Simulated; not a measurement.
**CdS (P6_3mc): how the settings move a single-point run**

Question: which choices in the input matter for CdS (P6_3mc)?

Computed with an electronic-structure code (reference: DFT r2SCAN, scalar-relativistic, plane waves, PAW, unless a step's input says otherwise).

2 further runs of the same task are left out: 2 that didn't finish. Runs told in other sessions of the task aren't counted.

### 1 Starting point

It takes space group P6_3mc (No. 186, hexagonal). Conventional cell: a = 4.165 Å, b = 4.165 Å, c = 6.763 Å, α = 90.00°, β = 90.00°, γ = 120.00°. Cd (site symmetry 3m) has 4 S at 2.54 to 2.55 Å in its first shell of neighbours. S (site symmetry 3m) has 4 Cd at 2.54 to 2.55 Å in its first shell of neighbours.

Coordinates:

```
Cd S
1.0
     4.16494    0.00000    0.00000
    -2.08247    3.60695    0.00000
     0.00000    0.00000    6.76325
Cd S
2 2
Cartesian
  0.0000 2.4046 0.0263
  2.0825 1.2023 3.4079
  0.0000 2.4046 2.5775
  2.0825 1.2023 5.9592
```

### 2 The reference run

Input file input.yaml:

```yaml
crystal:
  lattice:
    - [4.1649415645, 0.0, 0.0]
    - [-2.0824707822, 3.6069452001, 0.0]
    - [0.0, 0.0, 6.7632506666]
  atoms:
    - { symbol: Cd, position: [0.3333333333, 0.6666666667, 0.0038919289] }
    - { symbol: Cd, position: [0.6666666667, 0.3333333333, 0.5038919289] }
    - { symbol: S, position: [0.3333333333, 0.6666666667, 0.3811080711] }
    - { symbol: S, position: [0.6666666667, 0.3333333333, 0.8811080711] }
basis:
  ecutwfc: 500
  ecutrho_ratio: 4
kpoints:
  mp_grid: { grid: [6, 6, 4] }
  band_path:
    path:
      - [[0.0, 0.0, 0.0], [0.5, 0.0, 0.0], [0.33333333, 0.33333333, 0.0], [0.0, 0.0, 0.0], [0.0, 0.0, 0.5], [0.5, 0.0, 0.5], [0.33333333, 0.33333333, 0.5], [0.0, 0.0, 0.5]]
      - [[0.5, 0.0, 0.5], [0.5, 0.0, 0.0]]
      - [[0.33333333, 0.33333333, 0.5], [0.33333333, 0.33333333, 0.0]]
    npoints: 14
hamiltonian:
  xc: r2scan
scf:
  occupations: { method: gaussian, width: 0.05 }
  n_extra_bands: 17
output:
  forces: true
  stress: true
  eigenvalues: true
  populations: true
  dos: { projected: true, de: 0.02, nscf_kmesh: { grid: [9, 9, 6] } }
  bader: true
  write_density: true
  write_potential: true
  elf: true
  volumetric_format: npy
```

The run is started by

```
$ dft run input.yaml --threads 4 --pin off --max-ram 7168MiB --backend cpu --events-out ev --progress --plain --runs-dir out
```

### 3 Changing settings: dr2_threshold 1.0e-08, accuracy low

Input file input.yaml:

```yaml
crystal:
  lattice:
    - [4.16494156448, -2.886759152116e-11, 0.0]
    - [-2.082470782215, 3.606945200132, 0.0]
    - [0.0, 0.0, 6.7632506666]
  atoms:
    - { symbol: Cd, position: [0.3333333333333, 0.6666666666667, 0.0038919289] }
    - { symbol: Cd, position: [0.6666666666667, 0.3333333333333, 0.5038919289] }
    - { symbol: S, position: [0.3333333333333, 0.6666666666667, 0.3811080711] }
    - { symbol: S, position: [0.6666666666667, 0.3333333333333, 0.8811080711] }
basis:
  ecutwfc: 500
  ecutrho_ratio: 4
kpoints:
  mp_grid: { grid: [6, 6, 4] }
hamiltonian:
  xc: r2scan
scf:
  occupations: { method: gaussian, width: 0.05 }
  convergence: { dr2_threshold: 1.0e-08 }
output:
  forces: true
  stress: true
  write_density: true
  write_potential: true
  elf: true
  volumetric_format: npy
accuracy: low
```

### 4 Variant: preconditioner none, mixing.algorithm anderson, mixing.beta 0.2, accuracy medium

Input file input.yaml:

```yaml
crystal:
  lattice:
    - [4.16494156448, -2.886759152116e-11, 0.0]
    - [-2.082470782215, 3.606945200132, 0.0]
    - [0.0, 0.0, 6.7632506666]
  atoms:
    - { symbol: Cd, position: [0.3333333333333, 0.6666666666667, 0.0038919289] }
    - { symbol: Cd, position: [0.6666666666667, 0.3333333333333, 0.5038919289] }
    - { symbol: S, position: [0.3333333333333, 0.6666666666667, 0.3811080711] }
    - { symbol: S, position: [0.6666666666667, 0.3333333333333, 0.8811080711] }
basis:
  ecutwfc: 500
  ecutrho_ratio: 4
kpoints:
  mp_grid: { grid: [6, 6, 4] }
hamiltonian:
  xc: r2scan
scf:
  occupations: { method: gaussian, width: 0.05 }
  mixing: { preconditioner: none, algorithm: anderson, beta: 0.2 }
output:
  forces: true
  stress: true
  write_density: true
  write_potential: true
  elf: true
  volumetric_format: npy
accuracy: medium
```

### 5 Variant: mp_grid.grid [8, 8, 5]

Input file input.yaml:

```yaml
crystal:
  lattice:
    - [4.16494156448, -2.886759152116e-11, 0.0]
    - [-2.082470782215, 3.606945200132, 0.0]
    - [0.0, 0.0, 6.7632506666]
  atoms:
    - { symbol: Cd, position: [0.3333333333333, 0.6666666666667, 0.0038919289] }
    - { symbol: Cd, position: [0.6666666666667, 0.3333333333333, 0.5038919289] }
    - { symbol: S, position: [0.3333333333333, 0.6666666666667, 0.3811080711] }
    - { symbol: S, position: [0.6666666666667, 0.3333333333333, 0.8811080711] }
basis:
  ecutwfc: 500
  ecutrho_ratio: 4
kpoints:
  mp_grid: { grid: [8, 8, 5] }
hamiltonian:
  xc: r2scan
scf:
  occupations: { method: gaussian, width: 0.05 }
output:
  forces: true
  stress: true
  write_density: true
  write_potential: true
  elf: true
  volumetric_format: npy
```

### 6 Changed: dispersion d4, accuracy medium

Input file input.yaml:

```yaml
crystal:
  lattice:
    - [4.16494156448, -2.886759152116e-11, 0.0]
    - [-2.082470782215, 3.606945200132, 0.0]
    - [0.0, 0.0, 6.7632506666]
  atoms:
    - { symbol: Cd, position: [0.3333333333333, 0.6666666666667, 0.0038919289] }
    - { symbol: Cd, position: [0.6666666666667, 0.3333333333333, 0.5038919289] }
    - { symbol: S, position: [0.3333333333333, 0.6666666666667, 0.3811080711] }
    - { symbol: S, position: [0.6666666666667, 0.3333333333333, 0.8811080711] }
basis:
  ecutwfc: 500
  ecutrho_ratio: 4
kpoints:
  mp_grid: { grid: [6, 6, 4] }
hamiltonian:
  xc: r2scan
  dispersion: d4
scf:
  occupations: { method: gaussian, width: 0.05 }
output:
  forces: true
  stress: true
accuracy: medium
```

Q: Predict the outcome of this session. Wanted: for each run, ending; energy change; pressure; gap; force.

**Answer**, as computed:

| run | ending | energy change | pressure (GPa) | gap (eV) | force (eV/Å) | cycles | time |
| --- | --- | --- | --- | --- | --- | --- | --- |
| reference | converged | 0 | 0.0 | 1.63 | 0.00 | 6 | 20 s |
| 1: dr2_threshold 1.0e-08, accuracy low | converged | 0.0 meV/atom | 0.0 | 1.63 | 0.00 | 7 | 2.6 s |
| 2: preconditioner none, mixing.algorithm anderson, mixing.beta 0.2, accuracy medium | converged | 0.0 meV/atom | 0.0 | 1.63 | 0.00 | 9 | 3.1 s |
| 3: mp_grid.grid [8, 8, 5] | converged | -0.4 meV/atom | 0.0 | 1.63 | 0.00 | 7 | 3.8 s |
| 4: dispersion d4, accuracy medium | converged | -115.7 meV/atom (offset of the dispersion model) | -0.7 | 1.63 | 0.00 | 7 | 2.1 s |

Times don't compare one to one where runs were asked for different outputs or read a saved state (see the inputs); cycles may leave out searches for a lower state.

Residual by cycle in the longest SCF loop of each run; runs are numbered as in the table. The quantity is the density residual dr2, in eV.

| cycle | reference | run 1 | run 2 | run 3 | run 4 |
| --- | --- | --- | --- | --- | --- |
| 1 | 0.0194 | 0.0191 | 0.0191 | 0.0191 | 0.019 |
| 2 | 0.00456 | 0.00504 | 0.00995 | 0.00501 | 0.00515 |
| 3 | 4.6e-4 | 3.7e-4 | 0.0034 | 3.8e-4 | 3.5e-4 |
| 4 | 1.4e-5 | 2.2e-5 | 7.9e-4 | 2.2e-5 | 2.3e-5 |
| 5 | 1.6e-6 | 2.3e-6 | 1.2e-5 | 2.3e-6 | 2.4e-6 |
| 6 | 4.7e-8 | 1.1e-7 | 3.4e-6 | 1.1e-7 | 1.3e-7 |
| 7 | - | 3.9e-9 | 8.8e-7 | 3.8e-9 | 5.1e-9 |
| 8 | - | - | 1.5e-7 | - | - |
| 9 | - | - | 1.9e-8 | - | - |

**Reading.** Of the converged runs whose energies compare with the reference's, «mp_grid.grid [8, 8, 5]» moves the energy most (-0.4 meV/atom).

The gaps are Kohn-Sham values of a semilocal functional, not quasiparticle or optical gaps. Such gaps usually fall short of the measured ones.

Cost: 5 of the runs behind this (inputs of 4 atoms) took 2.1 to 20 s of wall time each (median 3.1 s), on 4 threads of Intel Xeon Platinum 8488C (Sapphire Rapids). Of these: r2SCAN single point, 20 s. The hosts were shared with other jobs. The program was a development build.
